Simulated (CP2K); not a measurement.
Set up this calculation in CP2K 2026.2, as the native input.

```
Task                                : single point
Functional                          : PBE
Potentials or basis                 : GTH_POTENTIALS Ni GTH-PBE-q18; POTENTIAL_UZH Al GTH-PBE-q3; TZVP-MOLOPT-SR-GTH, TZVP-MOLOPT-PBE-GTH basis
Density cutoff                      : 8163 eV
k mesh                              : 9 × 9 × 9
Occupations                         : gaussian, width 0.1 eV
Spin                                : collinear spin, ferromagnetic start
Starting moments                    : [1.0, 0.0] μB
SCF solver                          : diagonalisation with k points
Quickstep method                    : GPW
EPS_DEFAULT                         : 1.0E-10
EPS_SCF                             : 1.0E-6
MAX_SCF                             : 150
SCF_GUESS                           : ATOMIC
k points reduced by the point group : yes
Mesh centred on Gamma               : yes
CHOLESKY                            : OFF
EPS_EIGVAL                          : 1.0E-7
MIXING METHOD                       : PULAY_MIXING
MIXING ALPHA                        : 0.4
NBUFFER                             : 6
NGRIDS                              : 5
Basis sets                          : Ni TZVP-MOLOPT-SR-GTH-q18, Al TZVP-MOLOPT-PBE-GTH-q3
Potentials                          : Ni GTH-PBE-q18 of GTH_POTENTIALS, Al GTH-PBE-q3 of POTENTIAL_UZH
MULTIPLICITY of the start           : 2
ADDED_MOS                           : [13, 14]
REL_CUTOFF (Ry)                     : 60 Ry
MIXING BETA (1/bohr)                : 1.5 1/bohr
CUTOFF of the grids                 : 600 Ry
```

AlNi:

```xyz
2
Lattice="2.8810 0.0000 0.0000 0.0000 2.8810 0.0000 0.0000 0.0000 2.8810" Properties=species:S:1:pos:R:3 pbc="T T T"
Ni    1.4405    1.4405    1.4405
Al    0.0000    0.0000    0.0000
```

One way to write it, as run:

alni_scf.inp

```
&GLOBAL
  PROJECT alni_scf
  RUN_TYPE ENERGY_FORCE
  PRINT_LEVEL LOW
&END GLOBAL
&FORCE_EVAL
  METHOD QS
  STRESS_TENSOR ANALYTICAL
  &DFT
    BASIS_SET_FILE_NAME BASIS_MOLOPT_UCL
    BASIS_SET_FILE_NAME BASIS_MOLOPT_UZH
    POTENTIAL_FILE_NAME GTH_POTENTIALS
    UKS T
    MULTIPLICITY 2
    &MGRID
      CUTOFF 600
      REL_CUTOFF 60
      NGRIDS 5
    &END MGRID
    &QS
      METHOD GPW
      EPS_DEFAULT 1.0E-10
    &END QS
    &KPOINTS
      SCHEME MONKHORST-PACK 9 9 9
      GAMMA_CENTERED T
      SYMMETRY T
      SYMMETRY_BACKEND SPGLIB
    &END KPOINTS
    &SCF
      SCF_GUESS ATOMIC
      EPS_SCF 1.0E-6
      MAX_SCF 150
      ADDED_MOS 13 14
      CHOLESKY OFF
      EPS_EIGVAL 1.0E-7
      &DIAGONALIZATION ON
        ALGORITHM STANDARD
      &END DIAGONALIZATION
      &MIXING ON
        METHOD PULAY_MIXING
        ALPHA 0.4
        BETA 1.5
        NBUFFER 6
      &END MIXING
      &SMEAR ON
        METHOD GAUSSIAN
        SIGMA [eV] 0.1
      &END SMEAR
    &END SCF
    &XC
      &XC_FUNCTIONAL PBE
      &END XC_FUNCTIONAL
    &END XC
    &PRINT
      &KPOINTS ON
      &END KPOINTS
      &MULLIKEN ON
      &END MULLIKEN
      &MO ON
        ENERGIES T
        OCCUPATION_NUMBERS T
        &EACH
          QS_SCF 0
        &END EACH
        ADD_LAST NUMERIC
      &END MO
    &END PRINT
  &END DFT
  &SUBSYS
    &CELL
      A 2.8810000000 0.0000000000 0.0000000000
      B 0.0000000000 2.8810000000 0.0000000000
      C 0.0000000000 0.0000000000 2.8810000000
      PERIODIC XYZ
    &END CELL
    &COORD
      SCALED
      Ni  0.5000000000 0.5000000000 0.5000000000
      Al  0.0000000000 0.0000000000 0.0000000000
    &END COORD
    &KIND Ni
      BASIS_SET TZVP-MOLOPT-SR-GTH-q18
      POTENTIAL GTH-PBE-q18
      MAGNETIZATION 1.0
    &END KIND
    &KIND Al
      BASIS_SET TZVP-MOLOPT-PBE-GTH-q3
      POTENTIAL GTH-PBE-q3
      POTENTIAL_FILE_NAME POTENTIAL_UZH
    &END KIND
    &PRINT
      &ATOMIC_COORDINATES ON
      &END ATOMIC_COORDINATES
      &CELL ON
      &END CELL
    &END PRINT
  &END SUBSYS
  &PRINT
    &FORCES ON
    &END FORCES
    &STRESS_TENSOR ON
    &END STRESS_TENSOR
  &END PRINT
&END FORCE_EVAL
```

Potentials or basis: GTH_POTENTIALS Ni GTH-PBE-q18; POTENTIAL_UZH Al GTH-PBE-q3; TZVP-MOLOPT-SR-GTH, TZVP-MOLOPT-PBE-GTH basis.

Launch:

```sh
$ OMP_NUM_THREADS=1 cp2k.psmp -i alni_scf.inp -o alni_scf.out
```

Results of the run:

```yaml
Pressure: 2.1 GPa
Net_moment: 0.00 μB per cell
Absolute_moment: 0.00 μB per cell
Mulliken_charges: Ni -0.38; Al +0.38 e
```

Caveat: Mulliken charges move with the basis; the basis of atomic orbitals isn't converged, which shifts pressures, moduli and gaps.

Wall time 100 s on 1 thread of Arm Neoverse V2, on a shared host, peak memory 0.42 GiB.
